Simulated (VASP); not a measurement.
# HfS2 (P-3m1) in VASP: further runs

Aim: see how the results for HfS2 move with the level of theory and the settings. Levels: HSE06, PBE0, PBE-EpsX. Tasks: band structure.

Program: VASP 6.6.1. These are calculated values, not measurements. Logs are shortened: lines on timing, memory, paths and dates and some standing lists are left out, and cuts for length are marked.

**The experiment to reproduce.**

From “Stress-Tuned Optical Transitions in Layered 1T-MX2 (M= Hf, Zr, Sn; X= S, Se) Crystals”, 2022, arxiv:2210.12074, for a bulk crystal of HfS2: band gap 1.96 eV (indirect).

From “Stress-Tuned Optical Transitions in Layered 1T-MX2 (M=Hf, Zr, Sn; X=S, Se) Crystals”, 2022, pmc:9565717, for a bulk crystal of HfS2: band gap 1.96 eV (indirect).

The runs below are set against these values where they give the same quantity.

**1. The structure**

Symmetry: P-3m1, No. 164, trigonal system. The conventional cell has a = 3.599 Å, b = 3.599 Å, c = 5.765 Å, α = 90.00°, β = 90.00°, γ = 120.00°. Around Hf (site symmetry -3m) lie 6 S at 2.54 Å. S (site symmetry 3m) is surrounded by 3 Hf at 2.54 Å.

The cell is a database's computed one.

**2. Band structure, HSE06**

POSCAR

```
HfS2                                    
1.0
    3.5993616643      0.0000000000      0.0000000000
   -1.7996808321      3.1171386387     -0.0000000000
    0.0000000000     -0.0000000000      5.7653282268
  Hf              S             
     1     2
Direct
     0.0000000000000000    0.0000000000000000    1.0000000000000000
     0.6666666699999979    0.3333333300000021    0.7478869565154750
     0.3333333300000021    0.6666666699999979    0.2521130434845251
```

INCAR.step1

```
SYSTEM = HfS2
ALGO = Normal ; EDIFF = 1E-5
ENCUT = 520 ; GGA = PE
ISIF = 2 ; ISMEAR = 0
KPAR = 4 ; LASPH = .True.
LCHARG = .False. ; LMAXMIX = 4
LREAL = .False. ; LWAVE = .True.
NELM = 80 ; PREC = Accurate
SIGMA = 0.03
```

INCAR.step2

```
SYSTEM = HfS2
ALGO = Normal ; EDIFF = 1E-6
ENCUT = 520 ; GGA = PE
HFSCREEN = 0.2 ; ISIF = 2
ISMEAR = 0 ; ISTART = 1
KPAR = 4 ; LASPH = .True.
LCHARG = .False. ; LHFCALC = .True.
LMAXMIX = 4 ; LREAL = .False.
LWAVE = .False. ; NELM = 80
PREC = Accurate ; PRECFOCK = Fast
SIGMA = 0.03
```

KPOINTS

```
k-points
0
Gamma
  6 6 3
  0 0 0
```

KPOINTS_OPT

```
explicit points
6
Reciprocal
 0.0000000000  0.0000000000  0.0000000000 1
 0.0000000000  0.0000000000  0.5000000000 1
 0.3333333333  0.3333333333  0.5000000000 1
 0.3333333333  0.3333333333  0.0000000000 1
 0.5000000000  0.0000000000  0.5000000000 1
 0.5000000000  0.0000000000  0.0000000000 1
```

Potentials or basis: VASP PAW PBE potentials, release 64 (Hf_pv, S).

Command:

```console
$ cat potpaw_PBE.64/Hf_pv/POTCAR potpaw_PBE.64/S/POTCAR > POTCAR
$ cp INCAR.step1 INCAR
$ mpirun -np 4 vasp_std > vasp.out
$ cp INCAR.step2 INCAR
$ mpirun -np 4 vasp_std > vasp.out
```

OUTCAR:

```text
SYSTEM = HfS2
   EDIFF = 1E-6
   ENCUT = 520
   GGA = PE
   HFSCREEN = 0.2
   ISIF = 2
   ISMEAR = 0
   ISTART = 1
   LASPH = .True.
   LHFCALC = .True.
   LREAL = .False.
   NELM = 80
   PREC = Accurate
   PRECFOCK = Fast

 ion  position               nearest neighbor table
   1  0.000  0.000  0.000-   2 2.54   3 2.54   3 2.54   2 2.54   2 2.54   3 2.54
   2  0.667  0.333  0.748-   1 2.54   1 2.54   1 2.54
   3  0.333  0.667  0.252-   1 2.54   1 2.54   1 2.54

  LATTYP: Found a hexagonal cell.
 ALAT       =     3.5993616643
 C/A-ratio  =     1.6017640806

  Lattice vectors:

 A1 = (   3.5993616643,   0.0000000000,   0.0000000000)
 A2 = (  -1.7996808321,   3.1171386387,   0.0000000000)
 A3 = (   0.0000000000,   0.0000000000,   5.7653282268)

Analysis of symmetry for initial positions (statically):
=====================================================================
 Subroutine PRICEL returns:
 Original cell was already a primitive cell.

 Routine SETGRP: Setting up the symmetry group for a
 hexagonal supercell.

 Subroutine GETGRP returns: Found 12 space group operations
 (whereof 12 operations were pure point group operations)
 out of a pool of 24 trial point group operations.

The static configuration has the point symmetry D_3d.

Analysis of symmetry for dynamics (positions and initial velocities):
=====================================================================
 Subroutine PRICEL returns:
 Original cell was already a primitive cell.

 Routine SETGRP: Setting up the symmetry group for a
 hexagonal supercell.

 Subroutine GETGRP returns: Found 12 space group operations
 (whereof 12 operations were pure point group operations)
 out of a pool of 24 trial point group operations.

The dynamic configuration has the point symmetry D_3d.

 Subroutine INISYM returns: Found 12 space group operations
 (whereof 12 operations are pure point group operations),
 and found     1 'primitive' translations

----------------------------------------------------------------------------------------

                                     Primitive cell

  volume of cell :      64.6853

  direct lattice vectors                    reciprocal lattice vectors
     3.599361664  0.000000000  0.000000000     0.277827041  0.160403517  0.000000000
    -1.799680832  3.117138639  0.000000000     0.000000000  0.320807034  0.000000000
     0.000000000  0.000000000  5.765328227     0.000000000  0.000000000  0.173450662

  length of vectors
     3.599361664  3.599361664  5.765328227     0.320807034  0.320807034  0.173450662

  position of ions in fractional coordinates (direct lattice)
     0.000000000  0.000000000  0.000000000
     0.666666670  0.333333330  0.747886957
     0.333333330  0.666666670  0.252113043

  ion indices of the primitive-cell ions
   primitive index   ion index
                 1           1
                 2           2
                 3           3

----------------------------------------------------------------------------------------

 KPOINTS: k-points

Automatic generation of k-mesh.
 Grid dimensions read from file:
 generate k-points for:    6    6    3

 Generating k-lattice:

  Cartesian coordinates                     Fractional coordinates (reciprocal lattice)
     0.046304507  0.026733919  0.000000000     0.166666667  0.000000000  0.000000000
     0.000000000  0.053467839  0.000000000     0.000000000  0.166666667  0.000000000
     0.000000000  0.000000000  0.057816887     0.000000000  0.000000000  0.333333333

  Length of vectors
     0.053467839  0.053467839  0.057816887

  Shift w.r.t. Gamma in fractional coordinates (k-lattice)
     0.000000000  0.000000000  0.000000000

 Subroutine IBZKPT returns following result:
 ===========================================

 Found     17 irreducible k-points:

 Following reciprocal coordinates:
            Coordinates               Weight
  0.000000  0.000000  0.000000      1.000000
  0.166667 -0.000000  0.000000      6.000000
  0.333333  0.000000  0.000000      6.000000
  0.500000 -0.000000  0.000000      3.000000
  0.166667  0.166667  0.000000      6.000000
  0.333333  0.166667  0.000000     12.000000
[... 9 lines left out ...]
 -0.166667  0.500000  0.333333     12.000000
  0.333333  0.333333  0.333333      4.000000
   k-points           NKPTS =     17   k-points in BZ     NKDIM =    108   number of bands    NBANDS=     15
   number of dos      NEDOS =    301   number of ions     NIONS =      3
   total plane-waves  NPLWV =  37632
   dimension x,y,z NGX =    28 NGY =   28 NGZ =   48
   dimension x,y,z NGXF=    56 NGYF=   56 NGZF=   96
   ions per type =               1   2
   NGX,Y,Z   is equivalent  to a cutoff of  12.93, 12.93, 13.84 a.u.
   NGXF,Y,Z  is equivalent  to a cutoff of  25.87, 25.87, 27.68 a.u.
 SYSTEM =  HfS2
   PREC   = accura    normal or accurate (medium, high low for compatibility)
   ISTART =      1    job   : 0-new  1-cont  2-samecut
   ICHARG =      0    charge: 1-file 2-atom 10-const
   ISPIN  =      1    spin polarized calculation?
   LNONCOLLINEAR =      F non collinear calculations
   LSORBIT =      F    spin-orbit coupling
   LASPH  =      T    aspherical Exc in radial PAW
   ENCUT  =  520.0 eV  38.22 Ry    6.18 a.u.   6.69  6.69 10.72*2*pi/ulx,y,z
   NELM   =     80;   NELMIN=  2; NELMDL=  0     # of ELM steps
   EDIFF  = 0.1E-05   stopping-criterion for ELM
   LREAL  =      F    real-space projection
   EDIFFG = 0.1E-04   stopping-criterion for IOM
   NSW    =      0    number of steps for IOM
   IBRION =     -1    ionic relax: 0-MD 1-quasi-New 2-CG
   NFREE  =      0    steps in history (QN), initial steepest desc. (CG)
   ISIF   =      2    stress and relaxation
   ISYM   =      3    0-nonsym 1-usesym 2-fastsym
   POTIM  = 0.5000    time-step for ionic-motion
   TEBEG  =    0.0;   TEEND  =   0.0 temperature during run
   PSTRESS=    0.0 pullay stress
   NELECT =      22.0000    total number of electrons
   NUPDOWN=      -1.0000    fix difference up-down
   EMIN   =  10.00;   EMAX   =-10.00  energy-range for DOS
   EFERMI =   0.00;   METHOD = LEGACY
   ISMEAR =     0;   SIGMA  =   0.03  broadening in eV -4-tet -1-fermi 0-gaus
   EFERMI_NEDOS =   21; number of points for ismear=-14 and -15
   IALGO  =     38    algorithm
   IMIX   =      1    mixing-type and parameters
     AMIX     =   0.40;   BMIX     =  1.00
     AMIX_MAG =   1.60;   BMIX_MAG =  1.00
  volume/ion in A,a.u.               =      21.56       145.51
  Fermi-wavevector in a.u.,A,eV,Ry     =   1.142739  2.159464 17.767211  1.305853
  Thomas-Fermi vector in A             =   2.279436
   LORBIT       =      0    0 simple, 1 ext, 2 COOP (PROOUT), +10 PAW based schemes
   GGA     = PE    functional components
   LHFCALC =     T    Hartree Fock is set to
   PRECFOCK=fast      Normal, Fast or Accurate (Low or Medium for compatibility)
   ENCUT4O =  -1.0   cutoff for four orbital integrals eV
   NKREDX  =     1    reduce k-point grid by
   NKREDY  =     1    reduce k-point grid by
   NKREDZ  =     1    reduce k-point grid by
   AEXX    =    0.2500 exact exchange contribution
   HFSCREEN=    0.2000 screening length (either q_TF or 0.3 A-1)
   HFSCREENC=   0.2000 screening length for correlation (either q_TF or 0.3 A-1)
   ENCUTFOCK=  -1.0 apply spherical cutoff to Coloumb kernel
   IVDW    =     0    specifies the selected vdW correction
   LEPSILON=     F    determine dielectric tensor
   LRPA    =     F    only Hartree local field effects (RPA)
 non-spin polarized calculation
 Gauss-broadening in eV      SIGMA  =   0.03
  energy-cutoff  :      520.00
  volume of cell :       64.69
 maximum number of plane-waves:      1761
 NGX is ok and might be reduce to    28
  NGX = 16; NGY = 16; NGZ = 28

 number of electron      22.0000000 magnetization

 Free energy of the ion-electron system (eV)
  ---------------------------------------------------
  ext. energy  EPLUGINS =         0.00000000
  ---------------------------------------------------
  free energy    TOTEN  =       -26.97729881 eV

  energy without entropy =      -26.97729881  energy(sigma->0) =      -26.97729881

 E-fermi :   3.3611     XC(G=0):  -8.1552

 val. band max:        3.2100429767   @ k =   0.0000   0.0000   0.0000
 cond. band min:       4.9209857725   @ k =   0.5000  -0.0000   0.3333
 fundamental gap:      1.7109427957
 Fermi energy:         3.3610510575

 k-point     1 :       0.0000    0.0000    0.0000
  band No.  band energies     occupation
      1     -29.7242      2.00000
      2     -29.5824      2.00000
      3     -29.5824      2.00000
      4     -11.5467      2.00000
      5      -9.5355      2.00000
      6      -2.4008      2.00000
      7      -0.0017      2.00000
      8      -0.0017      2.00000
      9       3.0314      2.00000
     10       3.0314      2.00000
     11       3.2100      2.00000
     12       5.9854      0.00000
     13       5.9854      0.00000
     14       6.6140      0.00000
     15       9.4413      0.00000

 k-point     2 :       0.1667   -0.0000    0.0000
  band No.  band energies     occupation
      1     -29.7120      2.00000
      2     -29.6468      2.00000
      3     -29.5970      2.00000
      4     -11.1912      2.00000
      5      -9.5949      2.00000
      6      -1.9509      2.00000
      7      -0.3396      2.00000
      8       0.1594      2.00000
      9       1.2788      2.00000
     10       2.3651      2.00000
     11       3.0206      2.00000
     12       5.8045      0.00000
     13       6.7956      0.00000
     14       7.0970      0.00000
     15       9.1622      0.00000
[... 239 lines left out ...]
      3     -29.6721      2.00000
      4     -10.0457      2.00000
      5      -9.5924      2.00000
      6      -1.9705      2.00000
      7      -1.1180      2.00000
      8       0.0521      2.00000
      9       0.6496      2.00000
     10       0.8486      2.00000
     11       1.7895      2.00000
     12       5.8302      0.00000
     13       7.6139      0.00000
     14       8.3484      0.00000
     15       9.5410      0.00000

 k-point    17 :       0.3333    0.3333    0.3333
  band No.  band energies     occupation
      1     -29.7577      2.00000
      2     -29.7577      2.00000
      3     -29.6696      2.00000
      4      -9.7114      2.00000
      5      -9.7114      2.00000
      6      -1.1691      2.00000
      7      -1.0924      2.00000
      8      -1.0924      2.00000
      9       0.6745      2.00000
     10       0.9315      2.00000
     11       0.9315      2.00000
     12       6.8733      0.00000
     13       7.5156      0.00000
     14       7.5156      0.00000
     15      10.3568      0.00000

------------------------ aborting loop because EDIFF is reached ----------------------------------------

  FORCE on cell =-STRESS in cart. coord.  units (eV):
  Direction    XX          YY          ZZ          XY          YZ          ZX
  --------------------------------------------------------------------------------------
  -------------------------------------------------------------------------------------
  Total        0.5026467      0.5026467      0.3385482      0.0000000      0.0000000      0.0000000
  in kB       12.4499557     12.4499557      8.3854321      0.0000000      0.0000000      0.0000000
  external PRESSURE =      11.0951145 kB  Pullay stress =       0.0000000 kB

 VOLUME and BASIS-vectors are now :
 -----------------------------------------------------------------------------
  energy-cutoff  :      520.00
  volume of cell :       64.69
      direct lattice vectors                 reciprocal lattice vectors
     3.599361664  0.000000000  0.000000000     0.277827041  0.160403517  0.000000000
    -1.799680832  3.117138639  0.000000000     0.000000000  0.320807034  0.000000000
     0.000000000  0.000000000  5.765328227     0.000000000  0.000000000  0.173450662

 POSITION                                       TOTAL-FORCE (eV/Angst)
 -----------------------------------------------------------------------------------
      0.00000      0.00000      0.00000         0.000000      0.000000      0.000000
      1.79968      1.03905      4.31181        -0.000000     -0.000000      0.287730
     -0.00000      2.07809      1.45351        -0.000000      0.000000     -0.287730
 -----------------------------------------------------------------------------------
    total drift:                                0.000000     -0.000000     -0.000002

  FREE ENERGIE OF THE ION-ELECTRON SYSTEM (eV)
  ---------------------------------------------------
  free  energy   TOTEN  =       -26.9772988105 eV

  energy  without entropy=      -26.9772988105  energy(sigma->0) =      -26.97729881
```

It took 4 min on 4 MPI ranks of Intel Xeon 6975P-C (Granite Rapids), shared host; peak memory 0.32 GiB.

Results:

```
Free energy             : -26.9773 eV
Pressure                : 1.1 GPa
Largest force           : 0.288 eV/Å
Band gap on the k mesh  : 1.71 eV, indirect (least direct gap 2.71 eV)
Band gap along the path : 1.65 eV, indirect (least direct gap 2.74 eV)
```

Forces on the atoms (eV/Å):
```
Hf   0.000  0.000  0.000
S    0.000  0.000  0.288
S    0.000  0.000 -0.288
```

Stress tensor (GPa, compression positive):
```
1.24 0.00 0.00
0.00 1.24 0.00
0.00 0.00 0.84
```

Caveat: the PAW data sets were made with another functional, which shifts forces and pressure a little; spin-orbit coupling is left out, which moves the levels of the heavy elements; this functional lacks dispersion, which binds the layers, so the pressure and a relaxed spacing across them are unreliable.

(Part 1 of 2 ends here.)
